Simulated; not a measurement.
# WCl6: the cost of one run

Method: DFT, PBE, plane-wave PAW, default files, scalar-relativistic.

1 further run of the same task is left out (it didn't finish).

### 1 The starting structure

Symmetry: P-3m1, No. 164, trigonal system. Conventional cell: a = 10.736 Å, b = 10.736 Å, c = 5.821 Å, α = 90.00°, β = 90.00°, γ = 120.00°. W (site symmetry 3m) is surrounded by 6 Cl at 2.29 Å. Around W (site symmetry -3m) lie 6 Cl at 2.29 Å. Cl (site symmetry m) has 1 W at 2.29 Å as nearest neighbours.

As a file:

```cif
data_structure
_symmetry_space_group_name_H-M 'P 1'
_symmetry_Int_Tables_number 1
_cell_length_a 10.7358
_cell_length_b 10.7358
_cell_length_c 5.8213
_cell_angle_alpha 90.000
_cell_angle_beta 90.000
_cell_angle_gamma 120.000
_cell_volume 581.06
loop_
_atom_site_label
_atom_site_type_symbol
_atom_site_fract_x
_atom_site_fract_y
_atom_site_fract_z
_atom_site_occupancy
W1 W 0.66667 0.33333 0.52968 1
W2 W 0.33333 0.66667 0.47032 1
W3 W 0.00000 0.00000 0.00000 1
Cl1 Cl 0.23260 0.76740 0.69793 1
Cl2 Cl 0.23260 0.46519 0.69793 1
Cl3 Cl 0.53481 0.76740 0.69793 1
Cl4 Cl 0.10081 0.89919 0.22709 1
Cl5 Cl 0.10081 0.20162 0.22709 1
Cl6 Cl 0.79838 0.89919 0.22709 1
Cl7 Cl 0.20162 0.10081 0.77291 1
Cl8 Cl 0.89919 0.79838 0.77291 1
Cl9 Cl 0.89919 0.10081 0.77291 1
Cl10 Cl 0.43399 0.56601 0.24254 1
Cl11 Cl 0.43399 0.86799 0.24254 1
Cl12 Cl 0.13201 0.56601 0.24254 1
Cl13 Cl 0.86799 0.43399 0.75746 1
Cl14 Cl 0.56601 0.13201 0.75746 1
Cl15 Cl 0.56601 0.43399 0.75746 1
Cl16 Cl 0.76740 0.23260 0.30207 1
Cl17 Cl 0.76740 0.53481 0.30207 1
Cl18 Cl 0.46519 0.23260 0.30207 1
```

### 2 First run, atoms as given

input.yaml

```yaml
crystal:
  lattice:
    - [10.7357623872, 0.0, 0.0]
    - [-5.3678811936, 9.2974429563, 0.0]
    - [0.0, 0.0, 5.82133934]
  atoms:
    - { symbol: W, position: [0.6666666667, 0.3333333333, 0.52968203] }
    - { symbol: W, position: [0.3333333333, 0.6666666667, 0.47031797] }
    - { symbol: W, position: [0.0, 0.0, 0.0] }
    - { symbol: Cl, position: [0.23259625, 0.76740375, 0.69793071] }
    - { symbol: Cl, position: [0.23259625, 0.4651925, 0.69793071] }
    - { symbol: Cl, position: [0.5348075, 0.76740375, 0.69793071] }
    - { symbol: Cl, position: [0.10081209, 0.89918791, 0.22708732] }
    - { symbol: Cl, position: [0.10081209, 0.20162418, 0.22708732] }
    - { symbol: Cl, position: [0.79837582, 0.89918791, 0.22708732] }
    - { symbol: Cl, position: [0.20162418, 0.10081209, 0.77291268] }
    - { symbol: Cl, position: [0.89918791, 0.79837582, 0.77291268] }
    - { symbol: Cl, position: [0.89918791, 0.10081209, 0.77291268] }
    - { symbol: Cl, position: [0.43399395, 0.56600605, 0.24253527] }
    - { symbol: Cl, position: [0.43399395, 0.8679879, 0.24253527] }
    - { symbol: Cl, position: [0.1320121, 0.56600605, 0.24253527] }
    - { symbol: Cl, position: [0.8679879, 0.43399395, 0.75746473] }
    - { symbol: Cl, position: [0.56600605, 0.1320121, 0.75746473] }
    - { symbol: Cl, position: [0.56600605, 0.43399395, 0.75746473] }
    - { symbol: Cl, position: [0.76740375, 0.23259625, 0.30206929] }
    - { symbol: Cl, position: [0.76740375, 0.5348075, 0.30206929] }
    - { symbol: Cl, position: [0.4651925, 0.23259625, 0.30206929] }
kpoints:
  mp_grid: { grid: [3, 3, 5] }
scf:
  occupations: { method: fermi_dirac, width: 0.02 }
hamiltonian:
  xc: pbe
  pseudopotentials: { kind: paw }
output:
  forces: true
  stress: true
  populations: true
  efg:
    quadrupole_moments_barn: { Cl: -0.08112 }
    contact_densities: true
```

Run with:

```console
dft run input.yaml --threads 4 --pin off --max-ram 8192MiB --backend cpu --events-out ev --progress --plain --runs-dir out
```

**Question.** How long does this run take on 4 threads of Arm Neoverse V2, shared host, and how much memory does it need?

About 16 s, with a peak of 1.8 GiB.
